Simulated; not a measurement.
Crystal: CaGe2Pd2.

```xyz
5
Lattice="-2.1546 2.1546 5.0561 2.1546 -2.1546 5.0561 2.1546 2.1546 -5.0561" Properties=species:S:1:pos:R:3 pbc="T T T"
Pd    2.1546    0.0000    2.5280
Pd    0.0000    2.1546    2.5280
Ge    0.0000    0.0000    6.3078
Ge    0.0000    0.0000    3.8043
Ca    0.0000    0.0000    0.0000
```

The cell is a database's computed one.

Program: an electronic-structure code. Alike in all runs: potentials or basis built-in PAW; cell as given. Hardware: 2 threads of Intel(R) Xeon(R) Platinum 8259CL CPU @ 2.50GHz (Skylake/Cascade Lake) (shared host).

**Question.** Order these runs on this cell by their wall time, lowest first.
A. task band structure; level r2SCAN; spin off; k mesh 9 × 9 × 9; cutoff (eV) 500; smearing fermi-dirac 0.05 eV; points for each segment of the path 14
B. task single point; level PBE; spin off; k mesh 9 × 9 × 9; cutoff (eV) 420; smearing gaussian 0.012 eV
C. task band structure; level r2SCAN; spin SOC, no magnetisation; k mesh 7 × 7 × 7; cutoff (eV) 500; smearing fermi-dirac 0.05 eV; points for each segment of the path 14

**Answer.** B (7.7 s), A (31 s), C (270 s).
